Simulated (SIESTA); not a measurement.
**TiMo under changes of volume**

One of the cells (15.989 Å³/atom); the others are scaled copies at fixed shape and fractional positions:

```
CELL_PARAMETERS angstrom
1.59357 -2.36042 0.00000
1.59357 2.36042 0.00000
0.00000 0.00000 4.25072
ATOMIC_POSITIONS crystal
Mo 0.00000 0.00000 0.00000
Ti 0.50000 0.50000 0.50000
```

The cell comes from a database or a generator and needn't be the stable form of this composition.

| Property | Result |
| --- | --- |
| Program | SIESTA 5.4.2 |
| Functional | PBEsol |
| Potentials or basis | PseudoDojo 0.4 standard (PBEsol files) |
| Basis | DZP (energy shift 0.003 Ry; two zetas on semicore shells) |
| Grid cutoff | 800 Ry |
| Energy shift | 0.003 Ry |
| k mesh | 10 × 10 × 6 |
| Occupations | fermi-dirac, width 0.05 eV |
| Spin | no spin polarisation |

| volume (Å³/atom) | energy over the lowest point (meV/atom) | pressure (GPa) |
| --- | --- | --- |
| 15.030 | 9.34 | 6.8 |
| 15.350 | 0.42 | 2.4 |
| 15.669 | 0.00 | -1.6 |
| 15.989 | 7.05 | -5.2 |
| 16.309 | 20.80 | -8.4 |
| 16.629 | 40.88 | -11.5 |
| 16.948 | ? | ? |

**Question.** What does the run at 16.948 Å³/atom give?

**Answer.** Energy over the lowest point 66.65 meV/atom; pressure -14.1 GPa.

Worked out: A Birch-Murnaghan fit of order 3 (a polynomial in V^(-2/3)) to the other rows has its minimum at 15.53 Å³/atom with B0 = V·E''(V) = 192 GPa and B' = 4.0 at fixed shape and positions, which overstates the stiffness. It gives 66.32 meV/atom at 16.948 Å³/atom, against the run's 66.65, and -dE/dV = -14.1 GPa, against -14.1.

Energies are extrapolated to zero smearing.

Caveats: the basis of atomic orbitals isn't converged, which shifts pressures, moduli and gaps.

Time and hardware: 7 timed runs behind this (PBEsol single point; inputs of 2 atoms) needed 1.7 to 1.8 min of wall time each (median 1.8 min), on one thread of Arm Neoverse V2. Launch command of the longest: `siesta < TiMo.fdf > TiMo.out 2>&1`. The hosts were shared with other jobs.
